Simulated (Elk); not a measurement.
**NbC (Niobocarbide): equation of state with LDA**

The system is NbC (Niobocarbide).

```
Nb C
1.0
     0.00000    2.23455    2.23455
     2.23455    0.00000    2.23455
     2.23455    2.23455    0.00000
Nb C
1 1
Direct
  0.00000 0.00000 0.00000
  0.50000 0.50000 0.50000
```

```
Program             : Elk 11.2.3 (patched build)
Task                : equation of state
Functional          : LDA
Potentials or basis : APW+lo converged
rgkmax              : 10
k mesh              : 10 × 10 × 10
Occupations         : fermi-dirac, width 0.05 eV
Spin                : no spin polarisation
Muffin-tin radii    : C 1.61, Nb 2.33 bohr
gmaxvr              : 20
lmaxapw             : 10
lmaxo               : 8
nrmtscf             : 1.5
nxlo                : 2
lorbcnd             : yes
nempty              : 8
epspot              : 1e-06
epsengy             : 1e-05
maxscl              : 120
tforce              : yes
```

| Property | Result |
| --- | --- |
| Equilibrium volume | 10.84 Å³/atom |
| Bulk modulus | 334 GPa |
| Pressure derivative of the bulk modulus | 4.2 |

Energy against volume, from the lowest point:
```csv
volume (Å³/atom),energy (meV/atom)
10.488,12.04
10.711,0.91
10.934,0.00
11.158,8.26
11.381,24.76
11.604,48.66
11.827,79.21
```

All runs of the series together: 5.1 min on 2 threads of Arm Neoverse V2, on a shared host.

LDA usually gives volumes a few per cent too small. Zero-point motion and thermal expansion aren't in these numbers.
